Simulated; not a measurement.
Crystal: HgSe.

```xyz
2
Lattice="0.0000 2.9046 2.9046 2.9046 0.0000 2.9046 2.9046 2.9046 0.0000" Properties=species:S:1:pos:R:3 pbc="T T T"
Hg    0.0000    0.0000    0.0000
Se    2.9046    2.9046    2.9046
```

Measurements of this composition are mostly on another form, of space group No. 216.

| Item | Value |
| --- | --- |
| Program | unnamed code |
| Task | relaxation of cell and atoms |
| Functional | PBEsol |
| Dispersion | D3(BJ) |
| Potentials or basis | built-in PAW |
| Cutoff | 420 eV (not typed: the program's choice for these potentials) |
| k mesh | 8 × 8 × 8 |
| Occupations | fermi-dirac, width 0.05 eV |
| Spin | no spin polarisation |

At the start: volume 24.51 Å³/atom.

Problem. How do energy, volume and symmetry change on relaxing?

Solution. It ends after 6 steps and the volume is 21.97 Å³/atom (-10.4 %); space group Fm-3m (No. 225, to 0.05 Å).

The path:
```tsv
step	energy change (eV)	largest force (eV/Å)	volume (Å³)
1	0.0000	0.0000	49.01
2	-0.0975	0.0000	42.07
3	-0.1174	0.0000	44.40
4	-0.1187	0.0000	43.97
5	-0.1187	0.0000	43.93
6	-0.1176	0.0000	43.93
```

Final structure:
```
CELL_PARAMETERS angstrom
0.00000 2.80055 2.80055
2.80055 0.00000 2.80055
2.80055 2.80055 0.00000
ATOMIC_POSITIONS crystal
Hg 0.00000 0.00000 0.00000
Se 0.50000 0.50000 0.50000
```

Caveat: the plane-wave basis is chosen anew once the cell has moved, so the energies of steps on either side of that aren't comparable; pairwise dispersion overbinds metals, which lowers pressure and volume; the PAW data sets come from PBE, with cores solved anew for the run's functional, which leaves a small shift of forces and pressure.

The PBEsol+D3(BJ) cell relaxation behind this (2 atoms in its input) took 6.7 s on 2 threads of Arm Neoverse V1, with a peak memory of 0.34 GiB. Command: `dft run input.yaml --threads 2 --pin off --max-ram 5632MiB --backend cpu --events-out ev --progress --plain --runs-dir out`. The host was shared with other jobs. The program was a development build.
